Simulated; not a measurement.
TlCl:

```xyz
2
Lattice="3.8340 0.0000 0.0000 0.0000 3.8340 0.0000 0.0000 0.0000 3.8340" Properties=species:S:1:pos:R:3 pbc="T T T"
Tl    0.0000    0.0000    0.0000
Cl    1.9170    1.9170    1.9170
```

| Property | Result |
| --- | --- |
| Program | unnamed code |
| Task | relaxation of cell and atoms |
| Functional | PBE0 |
| Potentials or basis | built-in PAW |
| Cutoff | 420 eV (not typed: the program's choice for these potentials) |
| k mesh | 4 × 4 × 4 |
| Occupations | fermi-dirac, width 0.05 eV |
| Spin | no spin polarisation |

At the start: volume 28.18 Å³/atom.

Problem. Where does the relaxation end?

Solution. It ends after 4 steps and the volume is 29.17 Å³/atom (+3.5 %); space group Pm-3m (No. 221, to 0.05 Å).

Step by step:
| step | energy change (eV) | largest force (eV/Å) | volume (Å³) |
| --- | --- | --- | --- |
| 1 | 0.0000 | 0.0000 | 56.36 |
| 2 | -0.0046 | 0.0000 | 57.59 |
| 3 | -0.0054 | 0.0000 | 58.34 |
| 4 | -0.0056 | 0.0000 | 58.34 |

Final structure:
```
Tl Cl
1.0
     3.87844    0.00000    0.00000
     0.00000    3.87844    0.00000
     0.00000    0.00000    3.87844
Tl Cl
1 1
Cartesian
  0.0000 0.0000 0.0000
  1.9392 1.9392 1.9392
```

Caveat: the plane-wave basis is chosen anew once the cell has moved, so the energies of steps on either side of that aren't comparable; the PAW data sets come from PBE, with cores solved anew for the run's functional, which leaves a small shift of forces and pressure.

Timing: the PBE0 cell relaxation behind this (2 atoms in its input) took 76 s (wall time) on 2 threads of Intel Xeon at 2.5 GHz (Skylake/Cascade Lake), with a peak memory of 0.81 GiB. The command was `dft run input.yaml --threads 2 --pin off --max-ram 5632MiB --backend cpu --events-out ev --progress --plain --runs-dir out`. The host was shared, so the time is rough. The program was a development build.
